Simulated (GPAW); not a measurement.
Set up this calculation in GPAW 26.7.0, as an ASE script.

```
Task                : Fermi surface
Functional          : optPBE-vdW
Potentials or basis : GPAW PAW data sets (gpaw-data 1.2.1)
Cutoff              : 800 eV
Basis               : pw
k mesh              : 5 × 5 × 5
Occupations         : fermi-dirac, width 0.05 eV
Spin                : no spin polarisation
Maxiter             : 150
Fermi k mesh        : 8 × 8 × 8
```

The structure of Sr3SnO lies in Sr3SnO.xyz:

```xyz
5
Lattice="5.1200000000 0.0000000000 0.0000000000 0.0000000000 5.1200000000 0.0000000000 0.0000000000 0.0000000000 5.1200000000" Properties=species:S:1:pos:R:3 pbc="T T T"
Sn     0.0000000000      0.0000000000      0.0000000000
Sr     2.5600000000      2.5600000000      0.0000000000
Sr     2.5600000000      0.0000000000      2.5600000000
Sr     0.0000000000      2.5600000000      2.5600000000
O      2.5600000000      2.5600000000      2.5600000000
```

These files were run (other wordings do the same):

run.py

```python
import json
import numpy as np
from ase.dft.bandgap import bandgap
from ase.io import read, write
from gpaw import GPAW, PW

atoms = read('Sr3SnO.xyz')

calc = GPAW(mode=PW(800),
            xc={'name': 'optPBE-vdW', 'backend': 'libvdwxc'},
            kpts={'size': (5, 5, 5), 'gamma': True},
            occupations={'name': 'fermi-dirac', 'width': 0.05},
            nbands=41,
            convergence={'density': 1e-05, 'energy': 1e-05},
            maxiter=150,
            txt='gpaw.txt')
atoms.calc = calc
energy = atoms.get_potential_energy()
forces = atoms.get_forces()
calc.write('gs.gpw')
write('result.traj', atoms)
print(f'Energy: {energy:.6f} eV')
print('Forces (eV/A):')
print(forces.round(4))
print('Fermi level:', round(calc.get_fermi_level(), 4), 'eV')
print(f'Gap: {bandgap(calc)[0]:.4f} eV, direct: {bandgap(calc, direct=True)[0]:.4f} eV')

size = (8, 8, 8)
dense = calc.fixed_density(kpts={'size': size, 'gamma': True}, update_fermi_level=True,
                           convergence={'bands': 'CBM+2.0', 'eigenstates': 1e-7}, txt='dense.txt')
ef = dense.get_fermi_level()
index = np.round(dense.get_bz_k_points() * size).astype(int) % size
recip = 2 * np.pi * atoms.cell.reciprocal()
sheets = []
for s, e_kn in enumerate(dense.eigenvalues()):
    for n in range(e_kn.shape[1] - 2):
        if e_kn[:, n].min() < ef < e_kn[:, n].max():
            e = np.empty(size)
            e[tuple(index.T)] = e_kn[dense.get_bz_to_ibz_map(), n] - ef
            de = np.array([(np.roll(e, -1, c) - np.roll(e, 1, c)) * size[c] / 2 for c in range(3)])
            v = np.linalg.norm(np.einsum('vc,cxyz->vxyz', np.linalg.inv(recip), de), axis=0)
            w = np.exp(-(e / 0.1)**2) / (0.1 * np.pi**0.5)
            sheets.append({'spin': s, 'band': n, 'filled': (e < 0).mean(), 'dos': w.mean(), 'bottom': e.min(), 'top': e.max(),
                           'velocity': (w * v).sum() / w.sum() * 1.519267e5, 'slice': e[:, :, 0].round(3).tolist()})
            print(f'spin {s} band {n}: filled share {sheets[-1]["filled"]:.3f}, from {e.min():.3f} to {e.max():.3f} eV,',
                  f'{w.mean():.3f} states/eV, mean velocity {sheets[-1]["velocity"]:.3e} m/s')
print('Fermi level on the dense mesh:', round(ef, 4), 'eV,', len(sheets), 'sheets')
json.dump({'ef': ef, 'sheets': sheets}, open('fermi.json', 'w'))
```

Potentials or basis: GPAW PAW data sets (gpaw-data 1.2.1), pw.

Launch:

```bash
$ OMP_NUM_THREADS=1 python run.py
```

It gave:

The band gap on the k mesh is none (metal or under the smearing width).

Caveat: the PAW data sets were made with another functional, which shifts forces and pressure a little.

Run time: 4 min on 1 thread of Arm Neoverse V1, with other jobs on the host, peak memory 0.62 GiB.
